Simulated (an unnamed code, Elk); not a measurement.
**Density of states of Pa**

```cif
data_structure
_symmetry_space_group_name_H-M 'I4/mmm'
_symmetry_Int_Tables_number 139
_cell_length_a 3.9400
_cell_length_b 3.9400
_cell_length_c 3.2440
_cell_angle_alpha 90.000
_cell_angle_beta 90.000
_cell_angle_gamma 90.000
_cell_volume 50.36
loop_
_atom_site_label
_atom_site_type_symbol
_atom_site_symmetry_multiplicity
_atom_site_Wyckoff_symbol
_atom_site_fract_x
_atom_site_fract_y
_atom_site_fract_z
_atom_site_occupancy
Pa1 Pa 2 a 0.00000 0.00000 0.00000 1
```

The runs use the primitive cell with vectors (-1.970, 1.970, 1.622), (1.970, -1.970, 1.622), (1.970, 1.970, -1.622) Å, to which the k mesh refers.

The cell is COD entry 1537782, as deposited and not checked against the literature; nothing was relaxed.

Where the f shell is localised, expect the real compound to differ from this run without U.

No spin–orbit coupling, which matters for the heavy atoms here.

All numbers below come from Elk 11.2.3 with local patches, DFT, PBE, all-electron APW+lo, Dirac cores, scalar-relativistic bands.

Settings: a Γ-centred 13×13×13 k mesh, Fermi–Dirac smearing of 0.0816 eV, R·Kmax = 8 on the mean sphere radius, lmax = 10, no spin polarisation; the unnamed code's LAPW agrees with Elk's plain run of this crystal in finding no gap (where the two part, Elk's levels and gaps are left out).

(1) Which of the resolved shells contributes most within 0.3 eV of the Fermi level?

(2) Where is the centre of the filled Pa f states between -15 eV and the top of the filled states?

(3) Tabulate the density of states.

Answers

(1) Pa f, with 61 % of all states there; Pa d follows with 13 %.

(2) -0.84 eV from the Fermi level.

(3) States per eV and cell, averaged over 0.6 eV, from -4.4 to 1.8 eV, with energies (bin centres) from the Fermi level; empty bins are left out. The partial columns, the largest 5 alone, are parts inside the muffin-tin spheres by angular momentum, or the part between the spheres (interstitial), summed over atoms of an element.
| E (eV) | total | Pa f | interstitial | Pa d | Pa p | Pa s |
| --- | --- | --- | --- | --- | --- | --- |
| -4.2 | 0.02 | 0.00 | 0.01 | 0.00 | 0.00 | 0.01 |
| -3.6 | 0.13 | 0.00 | 0.07 | 0.03 | 0.00 | 0.02 |
| -3.0 | 0.58 | 0.03 | 0.29 | 0.19 | 0.01 | 0.06 |
| -2.4 | 1.46 | 0.12 | 0.67 | 0.50 | 0.04 | 0.13 |
| -1.9 | 1.35 | 0.18 | 0.57 | 0.48 | 0.03 | 0.09 |
| -1.3 | 1.65 | 0.37 | 0.60 | 0.60 | 0.05 | 0.03 |
| -0.7 | 1.99 | 0.78 | 0.62 | 0.49 | 0.06 | 0.04 |
| -0.1 | 2.23 | 1.23 | 0.55 | 0.35 | 0.06 | 0.04 |
| 0.5 | 3.06 | 2.18 | 0.51 | 0.29 | 0.05 | 0.03 |
| 1.0 | 4.21 | 3.32 | 0.49 | 0.30 | 0.07 | 0.02 |
| 1.6 | 4.08 | 3.26 | 0.43 | 0.26 | 0.09 | 0.03 |

Wall-clock: unnamed code, 20 s, on one thread (processor not recorded). The unnamed code was a development build.
